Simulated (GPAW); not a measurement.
# Bi2Te2Se (P1) in GPAW: single point with PBE

Aim: the single point of Bi2Te2Se with PBE.

All numbers are computed with GPAW 26.7.0; they aren't measurements. Logs are shortened: lines on timing, memory, paths and dates and some standing lists are left out, and cuts for length are marked. The log counts tension as positive stress, the text compression.

**1. The cell of the first run**

The typed cell holds 5 atoms: a = 10.876 Å, b = 10.876 Å, c = 10.876 Å, α = 22.92°, β = 22.92°, γ = 22.92°.

The cell is a database's computed one.

**2. Single point, PBE (atoms moved at random, drawn with an rms of 0.05 Å)**

run.py

```python
from ase.dft.bandgap import bandgap
from ase.io import read, write
from ase.units import GPa
from gpaw import GPAW, PW

atoms = read('Bi2Te2Se.xyz')

calc = GPAW(mode=PW(600),
            xc='PBE',
            kpts={'size': (7, 7, 7), 'gamma': True},
            occupations={'name': 'fermi-dirac', 'width': 0.05},
            nbands=39,
            convergence={'density': 1e-05, 'energy': 1e-05},
            maxiter=150,
            txt='gpaw.txt')
atoms.calc = calc
energy = atoms.get_potential_energy()
forces = atoms.get_forces()
stress = atoms.get_stress()
calc.write('gs.gpw')
write('result.traj', atoms)
print(f'Energy: {energy:.6f} eV')
print('Forces (eV/A):')
print(forces.round(4))
print('Stress (GPa):', (stress / GPa).round(3))
print('Fermi level:', round(calc.get_fermi_level(), 4), 'eV')
print(f'Gap: {bandgap(calc)[0]:.4f} eV, direct: {bandgap(calc, direct=True)[0]:.4f} eV')
```

Bi2Te2Se.xyz

```xyz
5
Lattice="2.1609687617 1.2476358963 10.5855712543 -2.1609687617 1.2476358963 10.5855712543 0.0000000000 -2.4952717926 10.5855712543" Properties=species:S:1:pos:R:3 pbc="T T T"
Bi     0.0180354453      0.0232185040     12.4397505008
Bi     0.0157491403      0.0290699164     19.2754889940
Te     0.0076519904     -0.0169566195     24.8027132677
Te    -0.0249721550     -0.0080123177      6.9533018475
Se    -0.0112327156     -0.0270687084      0.0266756396
```

Potentials or basis: GPAW PAW data sets (gpaw-data 1.2.1), pw.

Started as:

```
$ OMP_NUM_THREADS=1 python run.py
```

gpaw.txt:

```text
__  _  _
 | _ |_)|_||  |
 |__||  | ||/\| - 26.7.0

Input parameters:
  mode=PW(ecut=600.0),
  convergence={'density': 1e-05, 'energy': 1e-05},
  kpts=MonkhorstPack(size=(7, 7, 7), gamma=True),
  maxiter=150,
  nbands=39,
  occupations=Occupations(name='fermi-dirac', width=0.05),
  xc=XC(name='PBE')

Diagonalizing LCAO Hamiltonian
Converting LCAO to pw mode

       Te

       Bi

       Bi

       Te

       Se

Atoms  # Å, Bohr magnetons
|   | symbol |         x |         y |         z |    initial magnetic moments |
|---|--------|-----------|-----------|-----------|-----------------------------|
| 0 |     Bi |  0.018035 |  0.023219 | 12.439751 | ( 0.0000,  0.0000,  0.0000) |
| 1 |     Bi |  0.015749 |  0.029070 | 19.275489 | ( 0.0000,  0.0000,  0.0000) |
| 2 |     Te |  0.007652 | -0.016957 | 24.802713 | ( 0.0000,  0.0000,  0.0000) |
| 3 |     Te | -0.024972 | -0.008012 |  6.953302 | ( 0.0000,  0.0000,  0.0000) |
| 4 |     Se | -0.011233 | -0.027069 |  0.026676 | ( 0.0000,  0.0000,  0.0000) |

Unit cell  # Å
| periodic |         x |         y |         z |   lengths |    angles |
|----------|-----------|-----------|-----------|-----------|-----------|
|      yes |  2.160969 |  1.247636 | 10.585571 | 10.875693 | 22.921560 |
|      yes | -2.160969 |  1.247636 | 10.585571 | 10.875693 | 22.921560 |
|      yes |  0.000000 | -2.495272 | 10.585571 | 10.875693 | 22.921560 |

Number of symmetries: 1
Symmetry operations  # r_c * U_cc + t_c -> r_c
|   | kind |            matrix            |
|---|------|------------------------------|
| 0 |  E   |  1, 0, 0,  0, 1, 0,  0, 0, 1 |

BZ-sampling:
  Number of BZ points: 343
  Number of IBZ points: 172

  Monkhorst-Pack size: [7, 7, 7]
  Monkhorst-Pack shift: [0, 0, 0]

K-points  # in reciprocal-cell coordinates
|     |                                coordinates |     weight |
|-----|--------------------------------------------|------------|
|   0 | (  0.00000000,   0.00000000,   0.00000000) | 0.00291545 |
|   1 | (  0.00000000,   0.00000000,   0.14285714) | 0.00583090 |
|   2 | (  0.00000000,   0.00000000,   0.28571429) | 0.00583090 |
|   3 | (  0.00000000,   0.00000000,   0.42857143) | 0.00583090 |
|   4 | (  0.00000000,   0.14285714,  -0.42857143) | 0.00583090 |
|   5 | (  0.00000000,   0.14285714,  -0.28571429) | 0.00583090 |
|   6 | (  0.00000000,   0.14285714,  -0.14285714) | 0.00583090 |
|   7 | (  0.00000000,   0.14285714,   0.00000000) | 0.00583090 |
|   8 | (  0.00000000,   0.14285714,   0.14285714) | 0.00583090 |
|   9 | (  0.00000000,   0.14285714,   0.28571429) | 0.00583090 |
| ... |                                            |            |
| 171 | (  0.42857143,   0.42857143,   0.42857143) | 0.00583090 |

Plane wave coefficients: 5751
Cutoff: 600.0 eV

Spin-components: 1 (collinear spins)
Bands:           39
Projectors:      27
Spin-degeneracy: 2
Datatype:        complex128

Parallelization:
  kpt:    1
  domain: 1
  band:   1

Density:
  Valence electrons: 48.0
  Components: 1
  Grid points: [63 63 63]
  Charge: 0.0  # |e|

Potential:
  Grid points: [63 63 63]

species:
  Bi:
    name:    Bismuth
    Z:       83.0
    valence: 15
    core:    68
    charge:  0.0  # [|e|]
    compensation charges:
      type: gauss
      rc: 0.38  # [Å]
      lmax: 2
    cutoffs:
      filter: 2.23  # [Å]
      core: 2.33  # [Å]
    projectors
    | kind |    occ | energy [eV] | rcut [Å] |
    |------|--------|-------------|----------|
    |   6s |  2.000 |     -14.385 |    1.286 |
    |   6p |  3.000 |      -4.580 |    1.275 |
    |   5d | 10.000 |     -27.119 |    1.349 |
    |    s |        |      12.827 |    1.286 |
    |    p |        |      22.631 |    1.275 |
    |    d |        |       0.093 |    1.349 |

    Using partial waves for Bi as LCAO basis

  Te:
    name:    Tellurium
    Z:       52.0
    valence: 6
    core:    46
    charge:  0.0  # [|e|]
    compensation charges:
      type: gauss
      rc: 0.36  # [Å]
      lmax: 2
    cutoffs:
      filter: 2.09  # [Å]
      core: 3.17  # [Å]
    projectors
    | kind |    occ | energy [eV] | rcut [Å] |
    |------|--------|-------------|----------|
    |   5s |  2.000 |     -15.089 |    1.180 |
    |   5p |  4.000 |      -5.955 |    1.196 |
    |    s |        |      12.123 |    1.180 |
    |    p |        |      21.256 |    1.196 |
    |    d |        |       0.000 |    1.238 |

    Using partial waves for Te as LCAO basis

  Se:
    name:    Selenium
    Z:       34.0
    valence: 6
    core:    28
    charge:  0.0  # [|e|]
    compensation charges:
      type: gauss
      rc: 0.27  # [Å]
      lmax: 2
    cutoffs:
      filter: 1.77  # [Å]
      core: 2.67  # [Å]
    projectors
    | kind |    occ | energy [eV] | rcut [Å] |
    |------|--------|-------------|----------|
    |   4s |  2.000 |     -17.277 |    0.847 |
    |   4p |  4.000 |      -6.512 |    1.005 |
    |    s |        |       9.935 |    0.847 |
    |    p |        |      20.699 |    1.005 |
    |    d |        |       0.000 |    0.847 |

    Using partial waves for Se as LCAO basis

Reference energy: -1605381.664903  # eV

eigensolver:
  PPCG
  Converge bands: occupied
  niter=2

density mixing:
  MSR1-Mixer
  Pratt-step length: 0.05
  Maximum mixing coefficient: 0.75
  Old densities: 10
  SVD Regularization: 0.005
  Good broyden scale: 1.0
  Trust region scale: 1.0
  Backstep threshold: 4.0
  History deletion threshold: 6.0
  Fourier metric: weight=20.0, sigma=0.015

occupation numbers:
  Fermi-Dirac:
    width: 0.0500  # eV

poisson solver:
  ecut: 4800.0  # eV

xc functional:
  name: PBE with 2 nearest neighbor stencil

convergence criteria:
[... 6 lines left out ...]
|iter     | |      energy | eigst |  dens |
|---------|-|-------------|-------|-------|
|iter:   1| |  -21.076963 | +0.05 |       |
|iter:   2| |  -21.035029 | -1.94 | -1.25 |
|iter:   3| |  -20.937282 | -2.42 | -1.31 |
|iter:   4| |  -20.764893 | -2.97 | -1.51 |
|iter:   5| |  -20.739744 | -3.59 | -1.82 |
|iter:   6| |  -20.741835 | -4.05 | -2.26 |
|iter:   7| |  -20.740622 | -5.09 | -2.81 |
|iter:   8| |  -20.740684 | -5.74 | -3.40 |
|iter:   9| |  -20.740707c| -6.11 | -3.76 |
|iter:  10| |  -20.740708c| -6.87 | -4.06 |
|iter:  11| |  -20.740708c| -7.88c| -4.65 |
|iter:  12| |  -20.740708c| -8.31c| -5.08c|

Converged in 12 steps
Energy contributions relative to reference atoms: (reference = -1605381.664903)

Energy contributions:
  Kinetic:          57.749541
  Coulomb:         -56.284858
  Zero:             -2.706923
  External:          0.000000
  Xc:              -19.498432
  Entropy:          -0.000071
  Spinorbit:         0.000000
  ----------------------------
  Free energy:     -20.740744
  Extrapolated:    -20.740708

dipole moment: (-0.260075, 17.817228, 39.298015)  # |e|*Ang

Fermi level: 5.178
Eigenvalues  # (at kpt = [0.000, 0.000, 0.000])
| band index |      eig [eV] | occ [0-2] |
|------------|---------------|-----------|
|          0 |       -18.185 |     2.000 |
|        ... |               |           |
|         16 |         3.204 |     2.000 |
|         17 |         3.220 |     2.000 |
|         18 |         3.241 |     2.000 |
|         19 |         3.767 |     2.000 |
|         20 |         3.878 |     2.000 |
|         21 |         4.267 |     2.000 |
|         22 |         4.339 |     2.000 |
|         23 |         4.934 |     1.985 |
|         24 |         5.391 |     0.028 |
|         25 |         6.263 |     0.000 |
|         26 |         6.335 |     0.000 |
|         27 |         7.094 |     0.000 |
|         28 |         7.409 |     0.000 |
|         29 |         7.466 |     0.000 |
|         30 |        10.737 |     0.000 |
|         31 |        11.407 |     0.000 |
|        ... |               |           |
|         38 |        13.116 |     0.000 |

Gap: 0.457 eV
Transition (v -> c):
  (s=0, k=0, n=23, [0.00, 0.00, 0.00]) -> (s=0, k=0, n=24, [0.00, 0.00, 0.00])
No difference between direct/indirect transitions

Forces  # eV/Ang
|        x |        y |        z |
|----------|----------|----------|
| -0.01376 | -0.08955 |  0.06289 |  # Bi   0
| -0.10760 | -0.08201 |  0.30495 |  # Bi   1
| -0.01851 |  0.06580 |  0.03804 |  # Te   2
|  0.12344 |  0.05796 | -0.21967 |  # Te   3
|  0.01636 |  0.04769 | -0.18623 |  # Se   4

Stress tensor  # eV/Ang^3
|         x |         y |         z |
|-----------|-----------|-----------|
| -0.004331 | -0.000999 |  0.001860 |
| -0.000999 | -0.004343 | -0.000090 |
|  0.001860 | -0.000090 | -0.003045 |

# Writing to gs.gpw (mode='')
```

Wall time 69 min (1 thread of Arm Neoverse V1, shared host); peak memory 1.4 GiB.

Results:

| Item | Value |
| --- | --- |
| Free energy | -20.7407 eV |
| Pressure | 0.6 GPa |
| Largest force | 0.334 eV/Å |
| Band gap on the k mesh | 0.46 eV, direct |

Forces on the atoms (eV/Å):
```
Bi  -0.014 -0.090  0.063
Bi  -0.108 -0.082  0.305
Te  -0.019  0.066  0.038
Te   0.123  0.058 -0.220
Se   0.016  0.048 -0.186
```

Levels at points of the mesh, in eV from the valence-band top:
```
           k point  band 21  band 22  band 23  band 24  band 25  band 26  band 27  band 28
(0.00, 0.00, 0.00)    -1.06    -0.67    -0.60     0.00     0.46     1.33     1.40     2.16
```

Caveat: spin-orbit coupling is left out, which as a rule narrows the gap of such compounds by several tenths of an eV; an odd mesh through Γ misses points on the zone boundary, where band edges often lie; the program warned that so skewed a cell can give wrong results.
